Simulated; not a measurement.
Crystal: AgBr.

```
Ag Br
1.0
     0.00000    2.87015    2.87015
     2.87015    0.00000    2.87015
     2.87015    2.87015    0.00000
Ag Br
1 1
Direct
  0.00000 0.00000 0.00000
  0.50000 0.50000 0.50000
```

* Program: an electronic-structure code
* Task: relaxation of cell and atoms
* Functional: RPBE
* Dispersion: D3(BJ)
* Potentials or basis: all-electron LAPW, scalar-relativistic
* Basis error allowed: 0.001 eV/atom
* k mesh: 8 × 8 × 8
* Occupations: fermi-dirac, width 0.05 eV
* Spin: no spin polarisation

At the start: volume 23.64 Å³/atom.

Task: How do energy, volume and symmetry change on relaxing?

Result: Over 5 steps the energy falls by 123.1 meV/atom and the volume is 19.91 Å³/atom (-15.8 %); space group Fm-3m (No. 225, to 0.05 Å).

The path:
| step | energy change (eV) | largest force (eV/Å) | volume (Å³) |
| --- | --- | --- | --- |
| 1 | 0.0000 | 0.0000 | 47.29 |
| 2 | -0.2413 | 0.0000 | 40.70 |
| 3 | -0.2451 | 0.0000 | 39.39 |
| 4 | -0.2461 | 0.0000 | 39.82 |
| 5 | -0.2461 | 0.0000 | 39.82 |

Final structure:
```xyz
2
Lattice="0.0000 2.7104 2.7104 2.7104 0.0000 2.7104 2.7104 2.7104 0.0000" Properties=species:S:1:pos:R:3 pbc="T T T"
Ag    0.0000    0.0000    0.0000
Br    2.7104    2.7104    2.7104
```

Caveat: the volume moved by over 15 %; the volume moved by -16 % from the deposited cell, more than functionals usually miss.

The RPBE+D3(BJ) cell relaxation behind this (2 atoms in its input) took 28 s of wall time on one thread of Arm Neoverse V1, with a peak memory of 0.31 GiB. Launch command: `dft run input.yaml --threads 1 --pin off --max-ram 3072MiB --backend cpu --events-out ev --progress --plain --runs-dir out`. The host was shared with other jobs. The program was a development build.
